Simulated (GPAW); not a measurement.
**PbI2 in GPAW: convergence with plane-wave cutoff (eV)**

Crystal: PbI2.

```
Pb I
1.0
     4.55500    0.00000    0.00000
    -2.27750    3.94475    0.00000
     0.00000    0.00000    6.97700
Pb I
1 2
Direct
  0.00000 0.00000 0.00000
  0.66667 0.33333 0.73500
  0.33333 0.66667 0.26500
```

```yaml
Program: GPAW 26.7.0
Task: convergence study
Functional: r2SCAN
Potentials_or_basis: GPAW PAW data sets (gpaw-data 1.2.1)
Cutoff: 200 eV
Basis: pw
k_mesh: 4 × 4 × 3
Occupations: fermi-dirac, width 0.05 eV
Spin: no spin polarisation
```

These are the settings of the first run; the series varies plane-wave cutoff (eV), with any setting tied to it.

Hardware: 1 thread of Intel(R) Xeon(R) 6975P-C (Granite Rapids), with other jobs on the host.

Q: The values tried are 200, 250, 300, 350, 400, 500, 600, 800, 1000, loosest first. From which on does the pressure stay within 0.1 GPa of the tightest run that finished?

A: From 500 on.

| plane-wave cutoff (eV) | energy less the tightest run, at zero smearing (meV/atom) | pressure (GPa) | largest force (eV/Å) | gap on the mesh (eV) | SCF cycles | CPU time (s) | peak memory (GiB) |
| --- | --- | --- | --- | --- | --- | --- | --- |
| 200 | 321.63 | 0.19 | 0.136 | 2.771 | 16 | 9.4 | 0.29 |
| 250 | 287.10 | 0.48 | 0.121 | 2.770 | 16 | 16 | 0.29 |
| 300 | 183.89 | -0.52 | 0.127 | 2.768 | 16 | 14 | 0.3 |
| 350 | 85.15 | -0.09 | 0.130 | 2.767 | 15 | 14 | 0.31 |
| 400 | 30.21 | 0.60 | 0.128 | 2.769 | 16 | 31 | 0.32 |
| 500 | 2.08 | 1.23 | 0.125 | 2.771 | 16 | 32 | 0.33 |
| 600 | 0.31 | 1.30 | 0.126 | 2.770 | 16 | 46 | 0.35 |
| 800 | 0.06 | 1.30 | 0.126 | 2.770 | 16 | 58 | 0.4 |
| 1000 | 0.00 | 1.30 | 0.126 | 2.770 | 16 | 110 | 0.46 |

Against the tightest run, the energy stays within 1 meV/atom from 600 on; the largest force stays within 0.005 eV/Å from 250 on; the gap on the mesh stays within 0.01 eV from 200 on. The tightest run that finished is the yardstick and may itself not be fully converged.

Caveat, for the tightest run too: the k mesh is coarse; the PAW data sets were made with another functional, which shifts forces and pressure a little; spin-orbit coupling is left out, which as a rule narrows the gap of such compounds by several tenths of an eV; an odd mesh through Γ misses points on the zone boundary, where band edges often lie.
